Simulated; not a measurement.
# Field gradients of B13C2 from run to run

Cell of run 1: a computed structure from the Materials Project (it need not be an observed phase), atoms as given.

Space group R-3m:H (No. 166); a = 5.6487, c = 12.0875 Å, γ = 120.00°.

```
site  Wyckoff  site symmetry       x       y       z
  B1       3b            -3m  0.0000  0.0000  0.5000
  B2      18h             .m  0.1616  0.8384  0.6418
  B8      18h             .m  0.8946  0.1054  0.1132
   C       6c             3m  0.0000  0.0000  0.6188
```

One atom of each set is listed; the run and its k-mesh use a cell of 15 atoms with edges of 5.18, 5.18, 5.18 Å.

Relaxed positions (PBE, cell held):

B1 (0.0000, 0.0000, 0.5000)
B2 (0.1618, 0.8382, 0.6418)
B8 (0.8946, 0.1054, 0.1133)
C (0.0000, 0.0000, 0.6194)

All runs are DFT with the program (plane waves and PAW, scalar-relativistic unless spin–orbit coupling is named, Γ-centred meshes, Fermi–Dirac smearing where given) in this cell.

Run 1: PBE, gradients read without the response of the cores, atoms as given; 420 eV, 7×7×7 k-points, smearing 0.05 eV.
Run 2: PBE, gradients read without the response of the cores, atoms relaxed; 420 eV, 7×7×7 k-points, smearing 0.05 eV.
Run 3: r2SCAN, gradients read without the response of the cores, at the relaxed atoms; 500 eV, 7×7×7 k-points, smearing 0.05 eV.

(1) What does each run give, and what moves the gradients most?

Results:

(1) 

```tsv
run	B1 V_zz (η)	B8 V_zz (η)	C V_zz (η)
1	-5.63 (0.00)	-0.64 (0.04)	-1.21 (0.00)
2	-5.59 (0.00)	-0.65 (0.05)	-1.14 (0.00)
3	-5.76 (0.00)	-0.67 (0.02)	-1.09 (0.00)
```

V_zz in 10²¹ V/m²; 3 of the 4 sets of like atoms are followed. Against run 1, the gradient tensors on these sites move by at most 0.07 in run 2 (C), 0.13 in run 3 (B1). Taken one at a time, the functional (r2SCAN with its higher cutoff) moves the tensors on these sites by up to 0.16 (largest principal value of the change, on B1), the positions of the atoms (as given or relaxed) by 0.07 (C).

In runs 1, 2, 3 there is no gap above 0.1 eV, so the gradients can move by 10 % or more with the k-mesh. In runs 1, 3 the atoms aren't at the calculated equilibrium (largest force 0.27, 0.25 eV/Å).

Cost: 3 timed runs behind this (inputs of 15 atoms) needed 7.5 to 15 s of wall time each, on one thread of AMD EPYC 9R14 (Zen 4). Launch command: `dft run input.yaml --threads 1 --pin off --max-ram 3072MiB --backend cpu --events-out ev --progress --plain --runs-dir out`. The hosts were shared, and the program was a development build.
